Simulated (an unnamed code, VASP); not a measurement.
# Two plane-wave programs on RbCl

```
CELL_PARAMETERS angstrom
0.00000 0.00000 7.87194
7.87194 0.00000 0.00000
0.00000 7.87194 0.00000
ATOMIC_POSITIONS crystal
Rb 0.00000 0.00000 0.00000
Rb 0.50000 0.00000 0.00000
Rb 0.00000 0.00000 0.50000
Rb 0.50000 0.00000 0.50000
Rb 0.00000 0.50000 0.00000
Rb 0.50000 0.50000 0.00000
Rb 0.00000 0.50000 0.50000
Rb 0.50000 0.50000 0.50000
Cl 0.25000 0.25000 0.25000
Cl 0.75000 0.25000 0.25000
Cl 0.25000 0.25000 0.75000
Cl 0.75000 0.25000 0.75000
Cl 0.25000 0.75000 0.25000
Cl 0.75000 0.75000 0.25000
Cl 0.25000 0.75000 0.75000
Cl 0.75000 0.75000 0.75000
```

Alike in both runs: task single point; functional PBEsol; k mesh 1 × 1 × 1; occupations gaussian, width 0.1 eV; no spin polarisation.

|  | VASP | unnamed code |
| --- | --- | --- |
| version | VASP 6.6.1 | unnamed code |
| potentials or method | VASP PAW PBE potentials, release 64 (Rb_sv, Cl) | scalar-relativistic, plane waves, PAW |
| plane-wave cutoff (eV) | 520 | 420 |
| valence electrons in the cell | 128 | 128 |

```csv
,VASP,unnamed code,unnamed code less VASP
gap on the k mesh at the Fermi level (eV),4.69,4.70,+0.002
least direct gap on the mesh (eV),4.69,4.70,+0.002
pressure (GPa),0.4,0.4,-0.03
```

Caveats: the k mesh is coarse (spacing up to 0.80 Å⁻¹), so the values aren't converged; the PAW data sets were made with another functional, which shifts forces and pressure a little (VASP); an odd mesh through Γ misses points on the zone boundary, where band edges often lie.

Run times:

- unnamed code: 0.78 s of wall time on 4 threads (processor not recorded), started by `dft run input.yaml --threads 4 --pin off --max-ram 5120MiB --backend cpu --events-out ev --progress --plain --runs-dir out`.

Each time is that of a single run on a shared host, so it is rough. A run may also have computed things that aren't shown. The unnamed code was a development build. These times show the scale of the cost.
